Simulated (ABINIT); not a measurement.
# Nb (Im-3m) in ABINIT: a series of runs

Aim: see how the results for Nb move with the level of theory and the settings. Levels: LDA, PW91+D3(BJ), WC, TB-mBJ, PBEsol. Tasks: band structure, equation of state.

Program: ABINIT 10.8.3 (patched build). These are calculated values, not measurements. Logs are shortened: lines on timing, memory, paths and dates and some standing lists are left out, and cuts for length are marked. The log counts tension as positive stress, the text compression.

**Measured values to compare with.**

“Pressure effects on the electronic structure and superconductivity of (TaNb)0.67(HfZrTi)0.33 high entropy alloy”, 2019, arxiv:1910.08312 quotes, for a bulk crystal of Nb: bulk modulus 169 GPa.

The runs below are set against these values where they give the same quantity.

## Step 1: Starting point

It takes space group Im-3m (No. 229, cubic). The conventional cell has a = 3.328 Å, b = 3.328 Å, c = 3.328 Å, α = 90.00°, β = 90.00°, γ = 90.00°. Around Nb (site symmetry m-3m) lie 8 Nb at 2.88 Å.

## Step 2: Band structure, LDA, spin-orbit coupling, no magnetisation

run.abi

```
ndtset 2

pp_dirpath "./"
pseudos "Nb.hgh"

acell 3*1.0
rprim
    -3.1444097851     3.1444097851     3.1444097851
     3.1444097851    -3.1444097851     3.1444097851
     3.1444097851     3.1444097851    -3.1444097851
ntypat 1
znucl 41
natom 1
typat 1
xcart
     0.0000000000     0.0000000000     0.0000000000

ecut 16.0

ixc 7

occopt 3
tsmear 0.00183747

nspinor 2
nspden 1
so_psp 1*1

nstep 100

iomode 3
prtwf 0
prteig 0
prtebands 0
enunit 1
prtden1 1

kptopt1 1
ngkpt1 11 11 11
nshiftk1 1
shiftk1 0.0 0.0 0.0
nband1 14
tolvrs1 1.0e-10

iscf2 -2
getden2 1
nband2 22
nbdbuf2 2
tolwfr2 1.0e-12
kptopt2 -5
ndivsm2 6
prteig2 1
kptbounds2
     0.0000000000     0.0000000000     0.0000000000
     0.5000000000    -0.5000000000     0.5000000000
     0.0000000000     0.0000000000     0.5000000000
     0.0000000000     0.0000000000     0.0000000000
     0.2500000000     0.2500000000     0.2500000000
     0.5000000000    -0.5000000000     0.5000000000
```

Potentials or basis: HGH LDA.

Command:

```bash
$ abinit run.abi > log 2>&1
```

run.abo:

```text
.Version 10.8.3 of ABINIT
 DATASET    1 : space group Im -3 m (#229); Bravais cI (body-center cubic)
================================================================================
 Values of the parameters that define the memory need for DATASET  1.
     intxc =       0    ionmov =       0      iscf =       7    lmnmax =      10
     lnmax =      10     mgfft =      20  mpssoang =       5    mqgrid =    3001
     natom =       1  nloc_mem =       1    nspden =       1   nspinor =       2
    nsppol =       1      nsym =      48    n1xccc =       0    ntypat =       1
    occopt =       3   xclevel =       1
       mpw =         392          nfft =        8000          nkpt =          56
================================================================================
================================================================================

 DATASET    2 : space group Im -3 m (#229); Bravais cI (body-center cubic)
================================================================================
 Values of the parameters that define the memory need for DATASET  2.
     intxc =       0    ionmov =       0      iscf =      -2    lmnmax =      10
     lnmax =      10     mgfft =      20  mpssoang =       5    mqgrid =    3001
     natom =       1  nloc_mem =       1    nspden =       1   nspinor =       2
    nsppol =       1      nsym =      48    n1xccc =       0    ntypat =       1
    occopt =       3   xclevel =       1
       mpw =         390          nfft =        8000          nkpt =          35
================================================================================
================================================================================

--------------------------------------------------------------------------------
------------- Echo of variables that govern the present computation ------------
--------------------------------------------------------------------------------
 -outvars: echo values of preprocessed input variables --------
            acell      1.0000000000E+00  1.0000000000E+00  1.0000000000E+00 Bohr
              amu      9.29063800E+01
             ecut      1.60000000E+01 Hartree
           enunit           1
           getden1          0
           getden2          1
             iscf1          7
             iscf2         -2
                       outvar_i_n : Printing only first  50 k-points.
              ixc           7
           jdtset        1    2
                       outvar_i_n : Printing only first  50 k-points.
           kptopt1          1
           kptopt2         -5
         kptrlatt       11    0    0      0   11    0      0    0   11
          kptrlen1     5.99090526E+01
          kptrlen2     3.00000000E+01
            natom           1
            nband1         14
            nband2         22
           nbdbuf1          0
           nbdbuf2          2
           ndtset           2
           ndivsm1          0
           ndivsm2          6
            ngfft          20      20      20
             nkpt1         56
             nkpt2         35
          nspinor           2
            nstep         100
             nsym          48
           ntypat           1
                       prtocc : prtvol=0, do not print more k-points.
           occopt           3
        prtebands           0
           prteig1          0
           prteig2          1
            prtwf           0
            rprim     -3.1444097851E+00  3.1444097851E+00  3.1444097851E+00
                       3.1444097851E+00 -3.1444097851E+00  3.1444097851E+00
                       3.1444097851E+00  3.1444097851E+00 -3.1444097851E+00
           shiftk1     0.00000000E+00  0.00000000E+00  0.00000000E+00
           shiftk2     5.00000000E-01  5.00000000E-01  5.00000000E-01
          spgroup         229
           tolvrs1     1.00000000E-10
           tolvrs2     0.00000000E+00
           tolwfr1     0.00000000E+00
           tolwfr2     1.00000000E-12
           tsmear      1.83747000E-03 Hartree
            typat      1
                       outvars : Printing only first  50 k-points.
            znucl       41.00000

================================================================================
[... 8 lines left out ...]
--- !DatasetInfo
iteration_state: {dtset: 1, }
dimensions: {natom: 1, nkpt: 56, mband: 14, nsppol: 1, nspinor: 2, nspden: 1, mpw: 392, }
cutoff_energies: {ecut:  16.0, pawecutdg:  -1.0, }
electrons: {nelect:   5.00000000E+00, charge:   0.00000000E+00, occopt:   3.00000000E+00, tsmear:   1.83747000E-03, }
meta: {optdriver: 0, ionmov: 0, optcell: 0, iscf: 7, paral_kgb: 0, }
...

[... 134 lines left out ...]
- sigma(3 3)=  1.25159046E+01  sigma(2 1)=  0.00000000E+00

================================================================================
== DATASET  2 ==================================================================

--- !DatasetInfo
iteration_state: {dtset: 2, }
dimensions: {natom: 1, nkpt: 35, mband: 22, nsppol: 1, nspinor: 2, nspden: 1, mpw: 390, }
cutoff_energies: {ecut:  16.0, pawecutdg:  -1.0, }
electrons: {nelect:   5.00000000E+00, charge:   0.00000000E+00, occopt:   3.00000000E+00, tsmear:   1.83747000E-03, }
meta: {optdriver: 0, ionmov: 0, optcell: 0, iscf: -2, paral_kgb: 0, }
...

 mkfilename : getden/=0, take file _DEN from output of DATASET   1.

 Exchange-correlation functional for the present dataset will be:
  LDA: Perdew-Wang 92 LSD fit to Ceperley-Alder data - ixc=7
  J.P.Perdew and Y.Wang, PRB 45, 13244 (1992)

 Real(R)+Recip(G) space primitive vectors, cartesian coordinates (Bohr,Bohr^-1):
 R(1)= -3.1444098  3.1444098  3.1444098  G(1)=  0.0000000  0.1590124  0.1590124
 R(2)=  3.1444098 -3.1444098  3.1444098  G(2)=  0.1590124  0.0000000  0.1590124
 R(3)=  3.1444098  3.1444098 -3.1444098  G(3)=  0.1590124  0.1590124  0.0000000
 Unit cell volume ucvol=  1.2435905E+02 bohr^3
 Angles (23,13,12)=  1.09471221E+02  1.09471221E+02  1.09471221E+02 degrees

 getcut: wavevector=  0.0000  0.0000  0.0000  ngfft=  20  20  20
         ecut(hartree)=     16.000   => boxcut(ratio)=   2.04450
--------------------------------------------------------------------------------

================================================================================
 Non-SCF case, kpt    1 (  0.00000  0.00000  0.00000), residuals and eigenvalues=
  2.55E-14  5.37E-13  4.23E-13  7.32E-13  2.07E-13  4.74E-13  1.45E-13  9.19E-13
  4.58E-13  6.58E-13  2.33E-13  6.21E-13  4.85E-13  6.36E-13  4.21E-13  6.96E-13
  1.30E-13  7.74E-13  3.99E-13  6.08E-13  2.24E-05  3.60E-05
 -1.5820E-01 -1.5820E-01  7.1015E-02  7.1015E-02  7.1015E-02  7.1015E-02
  7.5068E-02  7.5068E-02  1.8482E-01  1.8482E-01  1.8482E-01  1.8482E-01
  6.8281E-01  6.8281E-01  6.8281E-01  6.8281E-01  6.8281E-01  6.8281E-01
  9.8967E-01  9.8967E-01  9.8986E-01  9.9099E-01
 Non-SCF case, kpt    2 (  0.06250 -0.06250  0.06250), residuals and eigenvalues=
  9.64E-14  6.07E-13  6.07E-14  4.38E-13  2.32E-13  8.53E-13  3.49E-13  8.52E-13
  4.01E-13  9.57E-13  1.09E-13  1.85E-13  1.90E-13  7.59E-13  2.23E-13  5.99E-13
  5.66E-13  7.84E-13  3.98E-13  8.99E-13  8.85E-06  1.83E-05
 -1.4697E-01 -1.4697E-01  7.0298E-02  7.0298E-02  7.2427E-02  7.2427E-02
  7.8647E-02  7.8647E-02  1.6893E-01  1.6893E-01  1.9078E-01  1.9078E-01
[... 252 lines left out ...]
  3.52E-13  3.40E-13  4.43E-14  5.16E-13  3.49E-14  7.31E-14  2.55E-13  5.44E-13
  1.69E-13  5.49E-13  4.97E-13  3.49E-13  2.03E-13  3.53E-13
 -5.8225E-02 -5.8225E-02 -5.8030E-02 -5.8030E-02  2.0981E-01  2.0981E-01
  2.5349E-01  2.5349E-01  2.5570E-01  2.5570E-01  4.0542E-01  4.0542E-01
  4.1996E-01  4.1996E-01  4.3334E-01  4.3334E-01  7.3992E-01  7.3992E-01
  8.9479E-01  8.9479E-01  8.9510E-01  8.9510E-01
 Non-SCF case, kpt   35 (  0.50000 -0.50000  0.50000), residuals and eigenvalues=
  4.39E-14  3.54E-13  3.42E-13  9.01E-13  1.74E-13  3.05E-13  1.86E-13  6.79E-13
  6.96E-14  2.96E-13  4.21E-14  3.83E-14  1.14E-13  4.97E-13  1.19E-13  2.53E-13
  3.97E-14  4.34E-13  1.61E-13  8.16E-13  6.03E-13  7.01E-12
 -6.5778E-02 -6.5778E-02 -6.5778E-02 -6.5778E-02  2.6565E-01  2.6565E-01
  2.6565E-01  2.6565E-01  2.7186E-01  2.7186E-01  3.8336E-01  3.8336E-01
  4.0509E-01  4.0509E-01  4.0509E-01  4.0509E-01  7.1483E-01  7.1483E-01
  9.0694E-01  9.0694E-01  9.0694E-01  9.0694E-01

--- !ResultsGS
iteration_state: {dtset: 2, }
comment   : Summary of ground state results
lattice_vectors:
- [ -3.1444098,   3.1444098,   3.1444098, ]
- [  3.1444098,  -3.1444098,   3.1444098, ]
- [  3.1444098,   3.1444098,  -3.1444098, ]
lattice_lengths: [   5.44628,    5.44628,    5.44628, ]
lattice_angles: [109.471, 109.471, 109.471, ] # degrees, (23, 13, 12)
lattice_volume:   1.2435905E+02
convergence: {deltae:  0.000E+00, res2:  0.000E+00, residm:  9.998E-13, diffor:  0.000E+00, }
etotal    :  -5.20686070E+00
entropy   :   0.00000000E+00
fermie    :   6.02725727E-02
cartesian_stress_tensor: null
pressure_GPa: null
xred      :
- [  0.0000E+00,   0.0000E+00,   0.0000E+00, Nb]
cartesian_forces: null
force_length_stats: {min: null, max: null, mean: null, }
...

 Integrated electronic density in atomic spheres:
 ------------------------------------------------
 Atom  Sphere_radius  Integrated_density
    1        2.00000          1.93598930
================================================================================

 ----iterations are completed or convergence reached----

 Mean square residual over all n,k,spin=   36.781E-14; max=  99.981E-14
 reduced coordinates (array xred) for    1 atoms
       0.000000000000      0.000000000000      0.000000000000

 cartesian coordinates (angstrom) at end:
    1      0.00000000000000     0.00000000000000     0.00000000000000
 length scales=  1.000000000000  1.000000000000  1.000000000000 bohr
              =  0.529177210544  0.529177210544  0.529177210544 angstroms
 Eigenvalues (   eV  ) for nkpt=  35  k points:
 kpt#   1, nband= 22, wtk=  1.00000, kpt=  0.0000  0.0000  0.0000 (reduced coord)
  -4.30475   -4.30475    1.93242    1.93242    1.93242    1.93242    2.04269    2.04269
   5.02920    5.02920    5.02920    5.02920   18.58030   18.58030   18.58030   18.58030
  18.58030   18.58030   26.93022   26.93022   26.93539   26.96611
 kpt#   2, nband= 22, wtk=  1.00000, kpt=  0.0625 -0.0625  0.0625 (reduced coord)
  -3.99926   -3.99926    1.91290    1.91290    1.97085    1.97085    2.14009    2.14009
   4.59682    4.59682    5.19143    5.19143   18.99279   18.99279   19.12495   19.12495
  19.12822   19.12822   24.13206   24.13206   26.54569   26.55661
 kpt#   3, nband= 22, wtk=  1.00000, kpt=  0.1250 -0.1250  0.1250 (reduced coord)
  -3.14820   -3.14820    1.92031    1.92031    1.99869    1.99869    2.57532    2.57532
   3.51908    3.51908    5.61388    5.61388   19.98190   19.98190   20.59480   20.59480
  20.61291   20.61291   20.78818   20.78818   25.40978   25.42454
 kpt#   4, nband= 22, wtk=  1.00000, kpt=  0.1875 -0.1875  0.1875 (reduced coord)
  -1.96636   -1.96636    2.09767    2.09767    2.13366    2.13366    2.23095    2.23095
   3.29902    3.29902    6.08940    6.08940   18.29659   18.29659   21.13641   21.13641
  21.77399   21.77399   21.87704   21.87704   24.60791   24.63552
 kpt#   5, nband= 22, wtk=  1.00000, kpt=  0.2500 -0.2500  0.2500 (reduced coord)
[... 109 lines left out ...]
   5.70340    5.70340   12.47304   12.47304   12.71087   12.71087   12.80967   12.80967
  22.17427   22.17427   23.26595   23.26595   23.30694   23.30694
 kpt#  33, nband= 22, wtk=  1.00000, kpt=  0.4286 -0.2857  0.4286 (reduced coord)
  -1.01256   -1.01256   -0.99250   -0.99250    3.25997    3.25997    6.22904    6.22904
   6.25180    6.25180   11.94866   11.94866   12.22002   12.22002   12.48311   12.48311
  21.66263   21.66263   23.65975   23.65975   23.68579   23.68579
 kpt#  34, nband= 22, wtk=  1.00000, kpt=  0.4643 -0.3929  0.4643 (reduced coord)
  -1.58438   -1.58438   -1.57909   -1.57909    5.70935    5.70935    6.89782    6.89782
   6.95805    6.95805   11.03196   11.03196   11.42777   11.42777   11.79168   11.79168
  20.13436   20.13436   24.34844   24.34844   24.35679   24.35679
 kpt#  35, nband= 22, wtk=  1.00000, kpt=  0.5000 -0.5000  0.5000 (reduced coord)
  -1.78991   -1.78991   -1.78991   -1.78991    7.22879    7.22879    7.22879    7.22879
   7.39775    7.39775   10.43164   10.43164   11.02293   11.02293   11.02293   11.02293
  19.45138   19.45138   24.67898   24.67898   24.67898   24.67898

== END DATASET(S) ==============================================================
================================================================================

 -outvars: echo values of variables after computation  --------
            acell      1.0000000000E+00  1.0000000000E+00  1.0000000000E+00 Bohr
           etotal1    -5.2068606958E+00
            fcart1    -0.0000000000E+00 -0.0000000000E+00 -0.0000000000E+00
            rprim     -3.1444097851E+00  3.1444097851E+00  3.1444097851E+00
                       3.1444097851E+00 -3.1444097851E+00  3.1444097851E+00
                       3.1444097851E+00  3.1444097851E+00 -3.1444097851E+00
           strten1     4.2540694938E-04  4.2540694938E-04  4.2540694938E-04
                       0.0000000000E+00  0.0000000000E+00  0.0000000000E+00
 Calculation completed.
```

Wall time 15 s (1 thread of Arm Neoverse V2, shared host); peak memory 0.09 GiB.

What came out:

| Quantity | Value |
| --- | --- |
| Free energy | -141.6859 eV |
| Band gap on the k mesh | none (metal or under the smearing width) |
| Valence electrons inside the program's atomic spheres | Nb 1.94 (radii [1.0584] Å) |

Levels at the corners of the path, in eV from the Fermi level:
| point | band 1 | band 2 | band 3 | band 4 | band 5 | band 6 | band 7 | band 8 |
| --- | --- | --- | --- | --- | --- | --- | --- | --- |
| Γ | -5.94 | -5.94 | 0.29 | 0.29 | 0.29 | 0.29 | 0.40 | 0.40 |
| H | -3.43 | -3.43 | -3.43 | -3.43 | 5.59 | 5.59 | 5.59 | 5.59 |
| N | -3.57 | -3.57 | -1.60 | -1.60 | 2.25 | 2.25 | 3.34 | 3.34 |
| Γ | -5.94 | -5.94 | 0.29 | 0.29 | 0.29 | 0.29 | 0.40 | 0.40 |
| P | -1.21 | -1.21 | -1.07 | -1.07 | -1.07 | -1.07 | 4.21 | 4.21 |
| H | -3.43 | -3.43 | -3.43 | -3.43 | 5.59 | 5.59 | 5.59 | 5.59 |

Caveat: the cutoff is too short for stress, so the log's stress isn't used; HGH potentials are hard and often keep d shells in the core, so these values are rough.

(Continued in part 2 of 2.)
